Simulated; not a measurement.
Set up this calculation, as the native input.

```yaml
Task: relaxation of cell and atoms
Functional: r2SCAN
Potentials_or_basis: built-in PAW
Cutoff: "500 eV (not typed: the program's choice for these potentials)"
k_mesh: 7 × 7 × 7
Occupations: fermi-dirac, width 0.05 eV
Spin: no spin polarisation
Target_pressure: 10 GPa
Target_pressure_GPa: 10
```

Sn2Pt:

```xyz
3
Lattice="0.0000 3.2125 3.2125 3.2125 0.0000 3.2125 3.2125 3.2125 0.0000" Properties=species:S:1:pos:R:3 pbc="T T T"
Pt    0.0000    0.0000    0.0000
Sn    4.8187    4.8187    4.8187
Sn    1.6062    1.6062    1.6062
```

One way to write it, as run:

input.yaml

```yaml
crystal:
  lattice:
    - [0.0, 3.2125, 3.2125]
    - [3.2125, 0.0, 3.2125]
    - [3.2125, 3.2125, 0.0]
  atoms:
    - { symbol: Pt, position: [0.0, 0.0, 0.0] }
    - { symbol: Sn, position: [0.75, 0.75, 0.75] }
    - { symbol: Sn, position: [0.25, 0.25, 0.25] }
hamiltonian:
  xc: r2scan
  pseudopotentials: { kind: paw }
kpoints:
  mp_grid: { grid: [7, 7, 7] }
scf:
  occupations: { method: fermi_dirac, width: 0.05 }
output:
  forces: true
  stress: true
  eigenvalues: true
  write_density: true
  write_potential: true
  elf: true
  volumetric_format: npy
relax:
  f_tol: 0.01
  max_steps: 40
  cell: { stress_tol: 0.05, p_target: 10.0 }
```

Potentials or basis: built-in PAW.

Run with:

```sh
$ dft run input.yaml --threads 2 --pin off --max-ram 5632MiB --backend cpu --events-out ev --progress --plain --runs-dir out
```

It gave:

```yaml
Relaxed_volume: 21.05 Å³/atom
Relaxed_cell: a = 4.470 Å, b = 4.470 Å, c = 4.470 Å, α = 60.00°, β = 60.00°, γ = 60.00°
Space_group_after_relaxing_to_0.05_Å: Fm-3m (No. 225)
Energy_change_on_relaxing_the_enthalpy_is_what_falls: +42.5 meV/atom
Ionic_steps: 4
Pressure_after_relaxing: 10.0 GPa
Band_gap_on_the_k_mesh: none (metal or under the smearing width)
```

Caveat: the plane-wave basis is chosen anew once the cell has moved, so the energies of steps on either side of that aren't comparable; the PAW data sets come from PBE, with cores solved anew for the run's functional, which leaves a small shift of forces and pressure.

Run time: 18 s on 2 threads of Arm Neoverse V1, on a shared host, peak memory 0.58 GiB.
